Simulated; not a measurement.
# CrAu4 (I4/m): which electronic and magnetic state is lowest

One table from this session's results is given with a row withheld; the runs are named, their logs left out.

Computed with an electronic-structure code (DFT PBE, scalar-relativistic, plane waves, PAW, unless a step's input says otherwise).

2 further runs of the same task are left out: 2 set aside as unsound or not needed.

**Starting point**

Symmetry: I4/m, No. 87, tetragonal system. Conventional cell: a = 6.528 Å, b = 6.528 Å, c = 4.082 Å, α = 90.00°, β = 90.00°, γ = 90.00°. Au (site symmetry m) has 9 Au at 2.87 to 2.97 Å and 3 Cr at 2.89 to 2.92 Å as nearest neighbours. Around Cr (site symmetry 4/m) lie 12 Au at 2.89 to 2.92 Å.

Structure file:

```xyz
5
Lattice="-3.2641 3.2641 2.0412 3.2641 -3.2641 2.0412 3.2641 3.2641 -2.0412" Properties=species:S:1:pos:R:3 pbc="T T T"
Au    1.3289    2.5963    0.0000
Au    1.9351    0.6678    2.0412
Au   -0.6678    1.9351    2.0412
Au    3.9318    1.3289    0.0000
Cr    0.0000    0.0000    0.0000
```

This cell comes from an earlier session at PBE: 17.398 Å³/atom at 0.00 GPa, on a 8×8×8 mesh, a metal on this mesh, moments in the atoms' spheres Cr 3.55 μB.

Set-up of the first run:

input.yaml reads:

```yaml
crystal:
  lattice:
    - [-3.2640591313, 3.2640591313, 2.0412261533]
    - [3.2640591313, -3.2640591313, 2.0412261533]
    - [3.2640591313, 3.2640591313, -2.0412261533]
  atoms:
    - { symbol: Au, position: [0.397706794, 0.2035701989, 0.6012769929] }
    - { symbol: Au, position: [0.602293206, 0.7964298011, 0.3987230071] }
    - { symbol: Au, position: [0.7964298011, 0.397706794, 0.1941365951] }
    - { symbol: Au, position: [0.2035701989, 0.602293206, 0.8058634049] }
    - { symbol: Cr, position: [0.0, 0.0, 0.0] }
basis:
  ecutwfc: 420
  ecutrho_ratio: 4
kpoints:
  mp_grid: { grid: [8, 8, 8] }
hamiltonian:
  xc: pbe
scf:
  occupations: { method: gaussian, width: 0.05 }
output:
  forces: true
  stress: true
  eigenvalues: true
```

Run with:

```bash
$ dft run input.yaml --threads 4 --pin off --max-ram 7168MiB --backend cpu --events-out ev --progress --plain --runs-dir out
```

Among the steps run: No spin polarisation; Antiferromagnetic, doubled cell, propagation vector (0, 0, 1/2); Antiferromagnetic, doubled cell, propagation vector (0, 1/2, 0); Antiferromagnetic, doubled cell, propagation vector (1/2, 1/2, 1/2); Small parallel starting moments.

One of the session's tables, all rows but one given; the rest of the session is left out.

It belongs to the step «The magnetic starts side by side». 

| start | from the base state (meV/atom) | pressure (GPa) |
| --- | --- | --- |
| ferromagnetic | 0.0 | 0.00 |
| no spin polarisation | 298.9 | -5.47 |
| antiferromagnetic, doubled cell, propagation vector (0, 0, 1/2) | -12.4 | -0.10 |
| antiferromagnetic, doubled cell, propagation vector (0, 1/2, 0) | ? | ? |
| antiferromagnetic, doubled cell, propagation vector (1/2, 1/2, 1/2) | -16.9 | -0.24 |
| small parallel starting moments | 0.0 | 0.00 |

Q: Estimate the row for antiferromagnetic, doubled cell, propagation vector (0, 1/2, 0) from the others.

As computed: from the base state (meV/atom): -2.3; pressure (GPa): 0.18. In the column «from the base state (meV/atom)» it lies between antiferromagnetic, doubled cell, propagation vector (0, 0, 1/2) (-12.4) and ferromagnetic (0.0).

Propagation vectors are in units of the typed cell's reciprocal vectors.

To keep in mind: Only a few orders and starts were tried, so a lower state isn't excluded. Warnings in the runs' records: anti translation declined.

Wall time of the runs, where recorded: PBE single point (5 runs, 5 to 10 atoms), 3.7 to 90 s each; PBE cell relaxation (5 atoms), 81 s; PBE fixed-volume relaxation (3 runs, 10 atoms), 89 s to 2.6 min each. They ran on 4 threads of Arm Neoverse V2. The times give a sense of scale, and aren't a controlled comparison. The hosts were shared, and the program was a development build.
